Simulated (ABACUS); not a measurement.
# TlCl (Fm-3m) in ABACUS: a series of runs

The runs below take TlCl through equation of state, with PBE.

Program: ABACUS 3.10.1. These are calculated values, not measurements. Logs are shortened: lines on timing, memory, paths and dates and some standing lists are left out, and cuts for length are marked.

**1. Starting point**

It takes space group Fm-3m (No. 225, cubic). The conventional cell has a = 6.439 Å, b = 6.439 Å, c = 6.439 Å, α = 90.00°, β = 90.00°, γ = 90.00°. Tl (site symmetry m-3m) is surrounded by 6 Cl at 3.22 Å. Cl (site symmetry m-3m) is surrounded by 6 Tl at 3.22 Å.

The cell comes from a database or a generator and needn't be the stable form of this composition.

**2. Equation of state, PBE, 31.37 Å³/atom (volume scaled by 0.94)**

Input file INPUT:

```
INPUT_PARAMETERS
suffix              TlCl
calculation         scf
basis_type          lcao
pseudo_dir          ./
orbital_dir         ./
symmetry            1
dft_functional      pbe
ecutwfc             100
pseudo_rcut         10
nspin               1
nbands              14
ks_solver           genelpa
smearing_method     fd
smearing_sigma      0.00367493
scf_thr             1e-07
scf_nmax            100
mixing_type         broyden
mixing_beta         0.7
cal_force           1
cal_stress          1
out_mul             1
```

Input file STRU:

```
ATOMIC_SPECIES
Tl 204.3800 Tl.upf
Cl 35.4500 Cl.upf

NUMERICAL_ORBITAL
Tl_confined-atom_8au_3s3p3d1f.orb
Cl_confined-atom_7au_3s3p2d1f.orb

LATTICE_CONSTANT
1.8897261246

LATTICE_VECTORS
0.0000000000 3.1538272051 3.1538272051
3.1538272051 0.0000000000 3.1538272051
3.1538272051 3.1538272051 0.0000000000

ATOMIC_POSITIONS
Direct

Tl
0.0
1
0.0000000000 0.0000000000 0.0000000000 1 1 1

Cl
0.0
1
0.5000000000 0.5000000000 0.5000000000 1 1 1
```

Input file KPT:

```
K_POINTS
0
Gamma
7 7 7 0 0 0
```

Potentials or basis: PseudoDojo NC SR 0.4.1 PBE standard, TZDP LCAO (the cutoffs set its grid).

Started as:

```bash
$ OMP_NUM_THREADS=1 mpirun -np 4 abacus > log
```

running log:

```text
ABACUS v3.10.1

               Atomic-orbital Based Ab-initio Computation at UStc

 ------------------------------------------------------------------------------------

 READING GENERAL INFORMATION
                           global_out_dir = OUT.TlCl/
                           global_in_card = INPUT
                               pseudo_dir = ./
[... 8 lines left out ...]

 READING ATOM TYPE 1
                               atom label = Tl
                      L=0, number of zeta = 3
                      L=1, number of zeta = 3
                      L=2, number of zeta = 3
                      L=3, number of zeta = 1
             number of atom for this type = 1

 READING ATOM TYPE 2
                               atom label = Cl
                      L=0, number of zeta = 3
                      L=1, number of zeta = 3
                      L=2, number of zeta = 2
                      L=3, number of zeta = 1
             number of atom for this type = 1

                        TOTAL ATOM NUMBER = 2
DIRECT COORDINATES
    atom                   x                   y                   z     mag                  vx                  vy                  vz
taud_Tl1            0.0000000000        0.0000000000        0.0000000000  0.0000        0.0000000000        0.0000000000        0.0000000000
taud_Cl1            0.5000000000        0.5000000000        0.5000000000  0.0000        0.0000000000        0.0000000000        0.0000000000

                          Volume (Bohr^3) = 423.39
                             Volume (A^3) = 62.7398

 Lattice vectors: (Cartesian coordinate: in unit of a_0)
                   +0            +3.15383            +3.15383
             +3.15383                  +0            +3.15383
             +3.15383            +3.15383                  +0
 Reciprocal vectors: (Cartesian coordinate: in unit of 2 pi/a_0)
            -0.158538           +0.158538           +0.158538
            +0.158538           -0.158538           +0.158538
            +0.158538           +0.158538           -0.158538
 The esolver type has been set to : ksdft_lcao

                PAO radial cut off (Bohr) = 10

 Read in pseudopotential file is Tl.upf
                     pseudopotential type = NC
          exchange-correlation functional = PBE
                 nonlocal core correction = 1
                        valence electrons = 13
                                     lmax = 2
                           number of zeta = 3
[... 7 lines left out ...]
                PAO radial cut off (Bohr) = 10

 Read in pseudopotential file is Cl.upf
                     pseudopotential type = NC
          exchange-correlation functional = PBE
                 nonlocal core correction = 1
                        valence electrons = 7
                                     lmax = 2
                           number of zeta = 2
                     number of projectors = 6
                           L of projector = 0
                           L of projector = 0
                           L of projector = 1
                           L of projector = 1
                           L of projector = 2
                           L of projector = 2
     initial pseudo atomic orbital number = 13

 SETUP THE ELECTRONS NUMBER
            electron number of element Tl = 13
      total electron number of element Tl = 13
            electron number of element Cl = 7
      total electron number of element Cl = 7
            AUTOSET number of electrons:  = 20
                           occupied bands = 10
                                   NLOCAL = 63
                                   NBANDS = 14
                                   NBANDS = 14
                                   NLOCAL = 63

%%%%%%%%%%%%%%%%%%%%%%%%%%%%%%%%%%%%%%%%%%%%%%%%%%%%%%%%%%%%%%%%%%%%%%%%%%%%%%%%%%%%%%%%%%%%%%%%%%%%%%%%%%
 Warning: the number of valence electrons in pseudopotential > 3 for Tl: [Xe] 4f14 5d10 6s2 6p1
 Pseudopotentials with additional electrons can yield (more) accurate outcomes, but may be less efficient.
 If you're confident that your chosen pseudopotential is appropriate, you can safely ignore this warning.
%%%%%%%%%%%%%%%%%%%%%%%%%%%%%%%%%%%%%%%%%%%%%%%%%%%%%%%%%%%%%%%%%%%%%%%%%%%%%%%%%%%%%%%%%%%%%%%%%%%%%%%%%%

 SETUP THE PLANE WAVE BASIS
 energy cutoff for charge/potential (unit:Ry) = 400
            fft grid for charge/potential = [ 54, 54, 54 ]
                        fft grid division = [ 2, 2, 2 ]
        big fft grid for charge/potential = [ 27, 27, 27 ]
                                     nbxx = 5103
                                     nrxx = 40824

 SETUP PLANE WAVES FOR CHARGE/POTENTIAL
                    number of plane waves = 57001
[... 62 lines left out ...]
                     BRAVAIS LATTICE NAME = 02. Cubic I (body-centered)
                                    ibrav = 2
                       right hand lattice = 1
                        ROTATION MATRICES = 48
                               nkstot_ibz = 20
K-POINTS REDUCTION ACCORDING TO SYMMETRY
     IBZ    DIRECT_X    DIRECT_Y    DIRECT_Z  WEIGHT  ibz2bz
       1  0.00000000  0.00000000  0.00000000  0.0029       0
       2  0.14285714  0.14285714  0.14285714  0.0233       1
       3  0.28571429  0.28571429  0.28571429  0.0233       2
       4  0.42857143  0.42857143  0.42857143  0.0233       3
       5  0.14285714  0.14285714  0.00000000  0.0175       8
       6  0.28571429  0.14285714  0.28571429  0.0700       9
[... 12 lines left out ...]
      19 -0.42857143  0.42857143  0.14285714  0.0700      74
      20 -0.28571429  0.42857143  0.28571429  0.0700      75

                               nkstot now = 20
[... K-POINTS DIRECT COORDINATES: 20 rows ...]

           k-point number in this process = 20
       minimum distributed K point number = 20
[... stars of the k points ...]

[... K-POINTS CARTESIAN COORDINATES: 20 rows ...]

[... K-POINTS DIRECT COORDINATES: 20 rows ...]

 SETUP PLANE WAVES FOR WAVE FUNCTIONS
     energy cutoff for wavefunc (unit:Ry) = 100
              fft grid for wave functions = [ 54, 54, 54 ]
                    number of plane waves = 8801
                         number of sticks = 559

 PARALLEL PW FOR WAVE FUNCTIONS
     PROC   COLUMNS(POT)             PW
        1            140           2201
        2            140           2201
        3            140           2201
        4            139           2198
 --------------- sum -------------------
        4            559           8801

 SET NONLOCAL PSEUDOPOTENTIAL PROJECTORS
[... 6 lines left out ...]

 SETUP SEARCHING RADIUS FOR PROGRAM TO SEARCH ADJACENT ATOMS
                  longest orb rcut (Bohr) = 8
   longest nonlocal projector rcut (Bohr) = 2.62
                     search radius (Bohr) = 21.2
              searching radius is (Bohr)) = 21.2
         searching radius unit is (Bohr)) = 1.89
                         PeriodicBoundary = 1
                        Radius(unit:lat0) = 11.2
                                   glayer = [ 5, 5, 5 ]
                             glayer_minus = [ 4, 4, 4 ]

Find the coordinate range of the input atom(unit:lat0).
                                  min_tau = [ -25.2, -25.2, -25.2 ]
                                  max_tau = [ 28.4, 28.4, 28.4 ]
                                BoxNumber = [ 9, 9, 9 ]

 SETUP EXTENDED REAL SPACE GRID FOR GRID INTEGRATION
                          real space grid = [ 54, 54, 54 ]
                 big cell numbers in grid = [ 27, 27, 27 ]
             meshcell numbers in big cell = [ 2, 2, 2 ]
                        extended fft grid = [ 32, 32, 32 ]
                dimension of extened grid = [ 92, 92, 92 ]
                            UnitCellTotal = 125
              Atom number in sub-FFT-grid = 2
    Local orbitals number in sub-FFT-grid = 63
                                ParaV.nnr = 47650
                                 init_chg = atomic

 LCAO ALGORITHM --------------- ION=   1  ELEC=   1--------------------------------

 Density error is 0.0512922816189
----------------------------------------------------------
     Energy           Rydberg                 eV
----------------------------------------------------------
 E_KohnSham     -154.5335075205      -2102.5362342040
 E_Harris       -154.3181692978      -2099.6064073786
 E_Fermi        0.3694353594         5.0264259299
----------------------------------------------------------
[... 80 lines left out ...]
 Density error is 5.09010301941e-08
----------------------------------------------------------
     Energy           Rydberg                 eV
----------------------------------------------------------
 E_KohnSham     -154.5575885603      -2102.8638735602
 E_KS(sigma->0) -154.5575885603      -2102.8638735602
 E_Harris       -154.5575875250      -2102.8638594734
 E_band         -4.0152104663        -54.6297410110
 E_one_elec     -38.0105148821       -517.1595863102
 E_Hartree      31.2975289223        425.8247266636
 E_xc           -47.3532005112       -644.2733454887
 E_Ewald        -100.4914020894      -1367.2556684249
 E_entropy(-TS) -0.0000000000        -0.0000000000
 E_descf        0.0000000000         0.0000000000
 E_exx          0.0000000000         0.0000000000
 E_Fermi        0.4211997582         5.7307167081
----------------------------------------------------------

 charge density convergence is achieved
 final etot is -2102.8638736 eV
 EFERMI = 5.7307167081 eV

 STATE ENERGY(eV) AND OCCUPATIONS    NSPIN == 1
 1/20 kpoint (Cartesian) = 0.0000 0.0000 0.0000 (1794 pws)
       1       -9.54454     0.00583090
       2       -5.20671     0.00583090
       3       -5.20671     0.00583090
       4       -5.20671     0.00583090
       5       -5.18266     0.00583090
       6       -5.18266     0.00583090
       7       0.534517     0.00583090
       8        2.52413     0.00583090
       9        2.52413     0.00583090
      10        2.52413     0.00583090
      11        11.7339    4.19335e-55
      12        11.7339    4.19335e-55
      13        11.7339    4.19335e-55
      14        13.4686    3.59119e-70
[... 66 lines left out ...]
       1       -9.43652       0.139942
       2       -5.21493       0.139942
       3       -5.20700       0.139942
       4       -5.19703       0.139942
       5       -5.17769       0.139942
       6       -5.16436       0.139942
       7      -0.135589       0.139942
       8        2.41550       0.139942
       9        2.46920       0.139942
      10        3.64276       0.139942
      11        8.59421    1.87902e-26
      12        10.3081    2.43864e-41
      13        10.6212    4.65241e-44
      14        12.8183    3.83697e-63

[... levels at 14 further k points ...]

 correction force for each atom along direction 1 is 1.71041e-14
 correction force for each atom along direction 2 is -6.45471e-15
 correction force for each atom along direction 3 is -5.65237e-15
------------------------------------------------------------------------------------------
 TOTAL-FORCE (eV/Angstrom)
------------------------------------------------------------------------------------------
                       Tl1         0.0000000000         0.0000000000         0.0000000000
                       Cl1         0.0000000000         0.0000000000         0.0000000000
------------------------------------------------------------------------------------------

----------------------------------------------------------------
 TOTAL-STRESS (KBAR)
----------------------------------------------------------------
        24.8065657017        -0.0000000000        -0.0000000000
        -0.0000000000        24.8065657017        -0.0000000000
         0.0000000000         0.0000000000        24.8065657017
----------------------------------------------------------------
 TOTAL-PRESSURE: 24.806566 KBAR

 --------------------------------------------
 !FINAL_ETOT_IS -2102.8638735602226006 eV
 --------------------------------------------
```

It took 7.6 s on 4 MPI ranks of AMD EPYC 7B13 (Zen 3), shared host; peak memory 0.56 GiB.

What came out:

```
Free energy            : -2102.8639 eV
Pressure               : 2.5 GPa
Band gap on the k mesh : 2.57 eV, direct
Mulliken charges       : Tl +0.35; Cl -0.35 e
```

Caveat: the atomic orbitals were generated for these runs and aren't a published set; Mulliken charges move with the basis; spin-orbit coupling is left out, which as a rule narrows the gap of such compounds by several tenths of an eV; an odd mesh through Γ misses points on the zone boundary, where band edges often lie; the basis of atomic orbitals isn't converged, which shifts pressures, moduli and gaps.

[end of part 1 of 2]
